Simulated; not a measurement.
A 4-atom cell of ZnCdTe2 (R3m) from a materials database, relaxed with r2SCAN. It is trigonal, R3m (No. 160); conventional cell a = 4.471 Å, c = 22.070 Å, 31.84 Å³ an atom. Around Zn lie 4 Te at 2.64–2.70 Å; around Cd lie 4 Te at 2.80–2.83 Å; around Te lie 3 Zn at 2.70 Å and 1 Cd at 2.83 Å; around Te lie 1 Zn at 2.64 Å and 3 Cd at 2.80 Å.

The axes x, y and z are those of this cell:
```
CELL_PARAMETERS angstrom
2.23565 1.29076 7.35671
-2.23565 1.29076 7.35671
0.00000 -2.58151 7.35671
ATOMIC_POSITIONS crystal
Zn 0.50048 0.50048 0.50048
Cd 0.99844 0.99844 0.99844
Te 0.87043 0.87043 0.87043
Te 0.38065 0.38065 0.38065
```

Unstrained: The PBE gap is direct at Γ: 0.714 eV. The r2SCAN gap is direct at Γ: 1.218 eV. With HSE06 the gap is 1.640 eV and direct, at Γ. Meshes: PBE 6×6×6, r2SCAN 6×6×6, HSE06 4×4×4. Strains are changes of length per length. After each strain the atoms were relaxed again with r2SCAN within the symmetry that the strain leaves, so tilts or polar shifts that break it weren't tested; points keep the names that they have in the unstrained zone. The values are computed, spin-unpolarised, and not measurements.

(1) Apply isotropic -3.34 % on every length. How far does the gap move, against the unstrained cell?

(2) Apply uniaxial -5.69 % along x, other directions held. How far does the gap move, against the unstrained cell?

(3) Estimate what uniaxial -0.98 % along z, other directions held does to the gap.

(4) Apply uniaxial +0.66 % along y, other directions held. How far does the gap move, against the unstrained cell?

(5) Order the strained cells by their HSE06 gap, smallest first.
A. uniaxial +0.66 % along y, other directions held
B. uniaxial -0.98 % along z, other directions held
C. isotropic -3.34 % on every length
D. uniaxial -5.69 % along x, other directions held

## Answers

(1) PBE: the gap goes from 0.714 to 1.030 eV (+0.316 eV); with r2SCAN the top three valence levels at Γ, grouped 2+1 from the top over 150 meV, become 2+1 over 187 meV. r2SCAN: the gap goes from 1.218 to 1.545 eV (+0.327 eV). HSE06: the gap goes from 1.640 to 1.995 eV (+0.355 eV). The r2SCAN energy rises by 49.3 meV an atom.

(2) PBE: the gap goes from 0.714 to 0.621 eV (-0.093 eV). r2SCAN: the gap goes from 1.218 to 1.127 eV (-0.091 eV). HSE06: the gap goes from 1.640 to 1.551 eV (-0.089 eV). The r2SCAN energy rises by 24.7 meV an atom.

(3) PBE: the gap goes from 0.714 to 0.765 eV (+0.051 eV); with r2SCAN the top three valence levels at Γ, grouped 2+1 from the top over 150 meV, become 2+1 over 99 meV. r2SCAN: the gap goes from 1.218 to 1.267 eV (+0.049 eV). HSE06: the gap goes from 1.640 to 1.693 eV (+0.053 eV). The r2SCAN energy rises by 0.8 meV an atom.

(4) PBE: the gap goes from 0.714 to 0.686 eV (-0.028 eV); with r2SCAN the top three valence levels at Γ, grouped 2+1 from the top over 150 meV, become 1+1+1 over 145 meV. r2SCAN: the gap goes from 1.218 to 1.187 eV (-0.031 eV). HSE06: the gap goes from 1.640 to 1.608 eV (-0.032 eV). The r2SCAN energy rises by 0.3 meV an atom.

(5) D (1.55 eV), A (1.61 eV), B (1.69 eV), C (1.99 eV).

No spin-orbit coupling is included; it can move band edges with weight on the heavy atoms by tenths of an eV.

The splittings at Γ are without spin-orbit coupling, which regroups them where it is of like size or larger.

Wall-clock times with 4 atoms in the input: PBE single point (5 runs), 5.4 to 13 s each; r2SCAN single point (5 runs), 11 to 21 s each; HSE06 single point (5 runs), 97 s to 2.7 min each. They ran on 4 threads of Arm Neoverse V1. Launch command: `dft run input.yaml --threads 4 --pin off --max-ram 4608MiB --backend cpu --events-out ev --progress --plain --runs-dir out`. This isn't a like-for-like benchmark. The hosts were shared with other jobs. The program was a development build.
